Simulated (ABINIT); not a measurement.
The system is CrB2.

```
CELL_PARAMETERS angstrom
2.97000 0.00000 0.00000
-1.48500 2.57210 0.00000
0.00000 0.00000 3.07000
ATOMIC_POSITIONS crystal
Cr 0.00000 0.00000 0.00000
B 0.66667 0.33333 0.50000
B 0.33333 0.66667 0.50000
```

Base run:

* Program: ABINIT 10.8.3 (patched build)
* Functional: LDA
* Potentials or basis: PseudoDojo NC SR LDA v0.4.1 standard
* Cutoff: 1088 eV
* k mesh: 8 × 8 × 7
* Occupations: fermi-dirac, width 0.05 eV
* Spin: collinear spin, ferromagnetic start
* Starting moments: [3.0, 0.0, 0.0] μB

Its results: net moment 0.97 μB per cell; site moments Cr +0.92; B -0.01 μB.

Question: The run is repeated on the same cell with these changes: k mesh from 8 × 8 × 7 to 12 × 12 × 10, shifted. What comes out?

Answer: Net moment 1.07 μB per cell; site moments Cr +1.01; B -0.01 μB.

Caveats: a cell with one magnetic atom can't hold antiferromagnetic order, which such compounds often take.

Of two timed runs behind this (inputs of 3 atoms), the shorter took 71 s of wall time and the longer 6.9 min, on one thread of Arm Neoverse V2. Among them: LDA single point, 71 s. The hosts were shared, so the times are rough.
